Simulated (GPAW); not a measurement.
# TiZn (Pm-3m) in GPAW: convergence with density grid spacing (A)

Aim: find how far density grid spacing (A) must go before the results for TiZn settle, at PBE. This setting moves, with any that are tied to it; all else stays.

Program: GPAW 26.7.0. These are calculated values, not measurements. Logs are shortened: lines on timing, memory, paths and dates and some standing lists are left out, and cuts for length are marked. The log counts tension as positive stress, the text compression.

### 1 The crystal as given

The structure is cubic, space group Pm-3m (No. 221). The conventional cell has a = 3.124 Å, b = 3.124 Å, c = 3.124 Å, α = 90.00°, β = 90.00°, γ = 90.00°. Zn (site symmetry m-3m) is surrounded by 8 Ti at 2.71 Å. Ti (site symmetry m-3m) has 8 Zn at 2.71 Å as nearest neighbours.

The cell comes from a database or a generator and needn't be the stable form of this composition.

### 2 With density grid spacing (A) 0.24

Contents of run.py:

```python
from ase.dft.bandgap import bandgap
from ase.io import read, write
from ase.units import GPa
from gpaw import GPAW, PW

atoms = read('POSCAR')

calc = GPAW(mode=PW(600),
            h=0.24,
            xc='PBE',
            kpts={'size': (9, 9, 9), 'gamma': True},
            occupations={'name': 'fermi-dirac', 'width': 0.05},
            nbands=23,
            convergence={'density': 1e-05, 'energy': 1e-05},
            maxiter=100,
            txt='gpaw.txt')
atoms.calc = calc
energy = atoms.get_potential_energy()
forces = atoms.get_forces()
stress = atoms.get_stress()
calc.write('gs.gpw')
write('result.traj', atoms)
print(f'Energy: {energy:.6f} eV')
print('Forces (eV/A):')
print(forces.round(4))
print('Stress (GPa):', (stress / GPa).round(3))
print('Fermi level:', round(calc.get_fermi_level(), 4), 'eV')
print(f'Gap: {bandgap(calc)[0]:.4f} eV, direct: {bandgap(calc, direct=True)[0]:.4f} eV')
```

Contents of POSCAR:

```
TiZn
1.0
    3.1237475700      0.0000000000      0.0000000000
    0.0000000000      3.1237475700      0.0000000000
    0.0000000000      0.0000000000      3.1237475700
Zn Ti
1 1
Direct
    0.0000000000      0.0000000000      0.0000000000
    0.5000000000      0.5000000000      0.5000000000
```

Potentials or basis: GPAW PAW data sets (gpaw-data 1.2.1), pw.

Started as:

```sh
$ OMP_NUM_THREADS=1 python run.py
```

Run time: 13 s. Hardware: 1 thread of Arm Neoverse V1, shared host; peak memory 0.15 GiB.

What came out:

| Quantity | Value |
| --- | --- |
| Free energy | -8.2439 eV |
| Pressure | 2.0 GPa |
| Band gap on the k mesh | 0.20 eV, indirect (least direct gap 0.37 eV) |

### 3 With density grid spacing (A) 0.2

Edit run.py of step 2 so:

```diff
@@ -8,3 +8,3 @@
 calc = GPAW(mode=PW(600),
-            h=0.24,
+            h=0.2,
             xc='PBE',
```

POSCAR is that of step 2.

Potentials or basis: GPAW PAW data sets (gpaw-data 1.2.1), pw.

Started as:

```sh
$ OMP_NUM_THREADS=1 python run.py
```

Wall time 14 s (1 thread of Arm Neoverse V1, shared host); peak memory 0.15 GiB.

Results:

```
Free energy            : -8.2449 eV
Pressure               : 2.1 GPa
Band gap on the k mesh : 0.20 eV, indirect (least direct gap 0.37 eV)
```

### 4 With density grid spacing (A) 0.17

Edit run.py of step 3 so:

```diff
@@ -8,3 +8,3 @@
 calc = GPAW(mode=PW(600),
-            h=0.2,
+            h=0.17,
             xc='PBE',
```

POSCAR is that of step 3.

Started as:

```sh
$ OMP_NUM_THREADS=1 python run.py
```

It took 17 s on 1 thread of Arm Neoverse V1, shared host; peak memory 0.15 GiB.

Results:

* Free energy: -8.2450 eV
* Pressure: 2.1 GPa
* Band gap on the k mesh: 0.20 eV, indirect (least direct gap 0.37 eV)

### 5 With density grid spacing (A) 0.15

Edit run.py of step 4 so:

```diff
@@ -8,3 +8,3 @@
 calc = GPAW(mode=PW(600),
-            h=0.17,
+            h=0.15,
             xc='PBE',
```

POSCAR is that of step 4.

Started as:

```sh
$ OMP_NUM_THREADS=1 python run.py
```

Run time: 26 s. Hardware: 1 thread of Arm Neoverse V1, shared host; peak memory 0.16 GiB.

The run converged. Its results:

| Item | Value |
| --- | --- |
| Free energy | -8.2451 eV |
| Pressure | 2.1 GPa |
| Band gap on the k mesh | 0.20 eV, indirect (least direct gap 0.37 eV) |

### 6 With density grid spacing (A) 0.13

Edit run.py of step 5 so:

```diff
@@ -8,3 +8,3 @@
 calc = GPAW(mode=PW(600),
-            h=0.15,
+            h=0.13,
             xc='PBE',
```

POSCAR is that of step 5.

Potentials or basis: GPAW PAW data sets (gpaw-data 1.2.1), pw.

Started as:

```sh
$ OMP_NUM_THREADS=1 python run.py
```

It took 28 s on 1 thread of Arm Neoverse V1, shared host; peak memory 0.18 GiB.

Results (log left out):

```yaml
Free_energy: -8.2452 eV
Pressure: 2.1 GPa
Band_gap_on_the_k_mesh: 0.20 eV, indirect (least direct gap 0.37 eV)
```

### 7 With density grid spacing (A) 0.11

Edit run.py of step 6 so:

```diff
@@ -8,3 +8,3 @@
 calc = GPAW(mode=PW(600),
-            h=0.13,
+            h=0.11,
             xc='PBE',
```

POSCAR is that of step 6.

Started as:

```sh
$ OMP_NUM_THREADS=1 python run.py
```

It took 52 s on 1 thread of Arm Neoverse V1, shared host; peak memory 0.21 GiB.

It converged, with:

```yaml
Free_energy: -8.2452 eV
Pressure: 2.1 GPa
Band_gap_on_the_k_mesh: 0.20 eV, indirect (least direct gap 0.37 eV)
```

### 8 With density grid spacing (A) 0.09

Edit run.py of step 7 so:

```diff
@@ -8,3 +8,3 @@
 calc = GPAW(mode=PW(600),
-            h=0.11,
+            h=0.09,
             xc='PBE',
```

POSCAR is that of step 7.

Potentials or basis: GPAW PAW data sets (gpaw-data 1.2.1), pw.

Started as:

```sh
$ OMP_NUM_THREADS=1 python run.py
```

gpaw.txt:

```text
__  _  _
 | _ |_)|_||  |
 |__||  | ||/\| - 26.7.0

Input parameters:
  mode=PW(ecut=600.0),
  convergence={'density': 1e-05, 'energy': 1e-05},
  h=0.09,
  kpts=MonkhorstPack(size=(9, 9, 9), gamma=True),
  maxiter=100,
  nbands=23,
  occupations=Occupations(name='fermi-dirac', width=0.05),
  xc=XC(name='PBE')

Diagonalizing LCAO Hamiltonian
Converting LCAO to pw mode
   .-------.
  /|       |
 * |       |
 | |  Ti   |
 | .-------.
 |/       /
 Zn------*

Atoms  # Å, Bohr magnetons
|   | symbol |        x |        y |        z |    initial magnetic moments |
|---|--------|----------|----------|----------|-----------------------------|
| 0 |     Zn | 0.000000 | 0.000000 | 0.000000 | ( 0.0000,  0.0000,  0.0000) |
| 1 |     Ti | 1.561874 | 1.561874 | 1.561874 | ( 0.0000,  0.0000,  0.0000) |

Unit cell  # Å
| periodic |        x |        y |        z |  lengths |    angles |
|----------|----------|----------|----------|----------|-----------|
|      yes | 3.123748 | 0.000000 | 0.000000 | 3.123748 | 90.000000 |
|      yes | 0.000000 | 3.123748 | 0.000000 | 3.123748 | 90.000000 |
|      yes | 0.000000 | 0.000000 | 3.123748 | 3.123748 | 90.000000 |

Number of symmetries: 48
Symmetry operations  # r_c * U_cc + t_c -> r_c
|    | kind |            matrix            |
|----|------|------------------------------|
|  0 |  E   |  1, 0, 0,  0, 1, 0,  0, 0, 1 |
|  1 |  σ   |  1, 0, 0,  0, 1, 0,  0, 0,-1 |
|  2 |  σ   |  1, 0, 0,  0, 0, 1,  0, 1, 0 |
|  3 |  C4  |  1, 0, 0,  0, 0, 1,  0,-1, 0 |
|  4 |  C4  |  1, 0, 0,  0, 0,-1,  0, 1, 0 |
|  5 |  σ   |  1, 0, 0,  0, 0,-1,  0,-1, 0 |
|  6 |  σ   |  1, 0, 0,  0,-1, 0,  0, 0, 1 |
|  7 |  C2  |  1, 0, 0,  0,-1, 0,  0, 0,-1 |
|  8 |  σ   |  0, 1, 0,  1, 0, 0,  0, 0, 1 |
|  9 |  C2  |  0, 1, 0,  1, 0, 0,  0, 0,-1 |
| 10 |  C3  |  0, 1, 0,  0, 0, 1,  1, 0, 0 |
| 11 |  S6  |  0, 1, 0,  0, 0, 1, -1, 0, 0 |
| 12 |  S6  |  0, 1, 0,  0, 0,-1,  1, 0, 0 |
[... 146 lines left out ...]
  Good broyden scale: 1.0
  Trust region scale: 1.0
  Backstep threshold: 4.0
  History deletion threshold: 6.0
  Fourier metric: weight=20.0, sigma=0.015

occupation numbers:
  Fermi-Dirac:
    width: 0.0500  # eV

poisson solver:
  ecut: 4800.0  # eV

xc functional:
  name: PBE with 2 nearest neighbor stencil

convergence criteria:
- Maximum integral of absolute [dens]ity change: 1e-05 electrons / valence electron
- Maximum [total energy] change in last 3 cyles: 1e-05 eV / valence electron
- Maximum integral of absolute [eigenst]ate change: 4e-08 eV^2 / valence electron
maximum number of iterations: 100

SCF iterations
|iter     | |      energy | eigst |  dens |
|---------|-|-------------|-------|-------|
|iter:   1| |   -8.710637 | -0.01 |       |
|iter:   2| |   -8.567072 | -2.35 | -1.29 |
|iter:   3| |   -8.250846 | -1.54 | -1.35 |
|iter:   4| |   -8.241034 | -2.70 | -1.82 |
|iter:   5| |   -8.242560 | -3.56 | -2.15 |
|iter:   6| |   -8.242926 | -3.67 | -2.51 |
|iter:   7| |   -8.243008 | -5.03 | -3.23 |
|iter:   8| |   -8.243027c| -5.66 | -3.68 |
|iter:   9| |   -8.243029c| -6.91 | -4.37 |
|iter:  10| |   -8.243029c| -7.37 | -4.72 |
|iter:  11| |   -8.243029c| -7.96c| -5.76c|

Converged in 11 steps
Energy contributions relative to reference atoms: (reference = -72085.340935)

Energy contributions:
  Kinetic:           2.381459
  Coulomb:          -0.629572
  Zero:             -0.034012
  External:          0.000000
  Xc:               -9.958722
  Entropy:          -0.004363
  Spinorbit:         0.000000
  ----------------------------
  Free energy:      -8.245211
  Extrapolated:     -8.243029

dipole moment: (-6.094735, -6.094735, -6.094735)  # |e|*Ang

Fermi level: 8.129
Eigenvalues  # (at kpt = [0.000, 0.000, 0.000])
| band index |      eig [eV] | occ [0-2] |
|------------|---------------|-----------|
|          0 |       -48.814 |     2.000 |
|        ... |               |           |
|          4 |        -0.398 |     2.000 |
|          5 |         0.724 |     2.000 |
|          6 |         0.724 |     2.000 |
|          7 |         1.221 |     2.000 |
|          8 |         1.221 |     2.000 |
|          9 |         1.221 |     2.000 |
[... 8 lines left out ...]
|         18 |        20.622 |     0.000 |
|         19 |        20.622 |     0.000 |
|        ... |               |           |
|         22 |        27.720 |     0.000 |

Gap: 0.198 eV
Transition (v -> c):
  (s=0, k=23, n=11, [0.44, 0.22, 0.00]) -> (s=0, k=30, n=12, [0.44, 0.44, 0.00])
Direct/indirect transitions are different
Direct gap: 0.371 eV
Transition at: (s=0, k=24, n=11, [0.44, 0.22, 0.11])

Forces  # eV/Ang
|       x |       y |       z |
|---------|---------|---------|
| 0.00000 | 0.00000 | 0.00000 |  # Zn   0
| 0.00000 | 0.00000 | 0.00000 |  # Ti   1

Stress tensor  # eV/Ang^3
|         x |         y |         z |
|-----------|-----------|-----------|
| -0.013116 | -0.000000 |  0.000000 |
| -0.000000 | -0.013116 |  0.000000 |
|  0.000000 |  0.000000 | -0.013116 |

# Writing to gs.gpw (mode='')
```

stdout:

```text
Energy: -8.243029 eV
Forces (eV/A):
[[0. 0. 0.]
 [0. 0. 0.]]
Stress (GPa): [-2.101 -2.101 -2.101  0.     0.    -0.   ]
Fermi level: 8.1292 eV
Gap: 0.1982 eV, direct: 0.3713 eV
```

Run time: 84 s. Hardware: 1 thread of Arm Neoverse V1, shared host; peak memory 0.26 GiB.

Results:

- Free energy: -8.2452 eV
- Pressure: 2.1 GPa
- Band gap on the k mesh: 0.20 eV, indirect (least direct gap 0.37 eV)

### 9 Result

```tsv
density grid spacing (A)	energy less the tightest run, at zero smearing (meV/atom)	pressure (GPa)	SCF cycles	CPU time (s)	peak memory (GiB)
0.24	0.66	2.02	11	13	0.15
0.2	0.17	2.11	11	14	0.15
0.17	0.08	2.10	11	17	0.15
0.15	0.06	2.10	11	26	0.16
0.13	0.03	2.10	11	28	0.18
0.11	0.01	2.10	11	52	0.21
0.09	0.00	2.10	11	84	0.26
```

Against the tightest run, the energy stays within 1 meV/atom from 0.24 on; the pressure stays within 0.1 GPa from 0.24 on. The tightest run that finished is the yardstick and may itself not be fully converged.

Caveats: an odd mesh through Γ misses points on the zone boundary, where band edges often lie.
